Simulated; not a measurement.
The system is BaHg.

```
Hg Ba
1.0
     4.17876    0.00000    0.00000
     0.00000    4.17876    0.00000
     0.00000    0.00000    4.17876
Hg Ba
1 1
Direct
  0.50000 0.50000 0.50000
  0.00000 0.00000 0.00000
```

The cell comes from a database or a generator and needn't be the stable form of this composition.

| Quantity | Value |
| --- | --- |
| Program | unnamed code |
| Task | relaxation of cell and atoms |
| Functional | r2SCAN |
| Dispersion | D3(BJ)-ATM |
| Potentials or basis | built-in PAW |
| Cutoff | 500 eV (not typed: the program's choice for these potentials) |
| k mesh | 7 × 7 × 7 |
| Occupations | fermi-dirac, width 0.05 eV |
| Spin | no spin polarisation |

At the start: volume 36.48 Å³/atom.

Problem. Where does the relaxation end?

Solution. It ends after 4 steps and the volume is 35.41 Å³/atom (-3.0 %); space group Pm-3m (No. 221, to 0.05 Å).

Step by step:
| step | energy change (eV) | largest force (eV/Å) | volume (Å³) |
| --- | --- | --- | --- |
| 1 | 0.0000 | 0.0000 | 72.97 |
| 2 | -0.0051 | 0.0000 | 71.49 |
| 3 | -0.0057 | 0.0000 | 70.81 |
| 4 | -0.0054 | 0.0000 | 70.81 |

Final structure:
```
Hg Ba
1.0
     4.13719    0.00000    0.00000
     0.00000    4.13719    0.00000
     0.00000    0.00000    4.13719
Hg Ba
1 1
Direct
  0.50000 0.50000 0.50000
  0.00000 0.00000 0.00000
```

Caveat: the plane-wave basis is chosen anew once the cell has moved, so the energies of steps on either side of that aren't comparable; pairwise dispersion overbinds metals, which lowers pressure and volume; the PAW data sets come from PBE, with cores solved anew for the run's functional, which leaves a small shift of forces and pressure.

The run behind this (2 atoms in its input) needed 11 s of wall time on 2 threads of Arm Neoverse V1, with a peak memory of 0.5 GiB. Command: `dft run input.yaml --threads 2 --pin off --max-ram 5632MiB --backend cpu --events-out ev --progress --plain --runs-dir out`. The host was shared with other jobs. The program was a development build.
